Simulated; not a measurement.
# AlAs: the effect of functional

AlAs:

```
CELL_PARAMETERS angstrom
4.00239 0.00000 0.00000
-2.00120 3.46617 0.00000
0.00000 0.00000 6.57780
ATOMIC_POSITIONS crystal
As 0.66667 0.33333 0.87532
As 0.33333 0.66667 0.37532
Al 0.66667 0.33333 0.50068
Al 0.33333 0.66667 0.00068
```

Measurements of this composition are mostly on another form, of space group No. 216.

Alike in all runs:

| Property | Result |
| --- | --- |
| Program | unnamed code |
| Task | band structure |
| Potentials or basis | all-electron LAPW, scalar-relativistic |
| Basis error allowed | 0.002 eV/atom |
| k mesh | 8 × 8 × 4 |
| Occupations | fermi-dirac, width 0.05 eV |
| Spin | no spin polarisation |

Task: One run gave: gap on the mesh 1.66 eV; pressure -1.7 GPa. Which functional did it use?
A. PBE
B. r2SCAN
C. LDA
D. PBEsol

Result: C.

```tsv
functional	cutoff	gap on the mesh (eV)	pressure (GPa)
PBE	234 eV (chosen from the basis error)	1.75	2.1
LDA	235 eV (chosen from the basis error)	1.66	-1.7
PBEsol	234 eV (chosen from the basis error)	1.66	0.1
r2SCAN	234 eV (chosen from the basis error)	2.13	0.3
```

Wall time of the runs with 4 atoms in the input: LDA band structure, 38 s; PBE band structure, 38 s; PBEsol band structure, 38 s; r2SCAN band structure, 41 s. They ran on 2 threads of Arm Neoverse V1. This isn't a like-for-like benchmark. The hosts were shared, and the program was a development build.
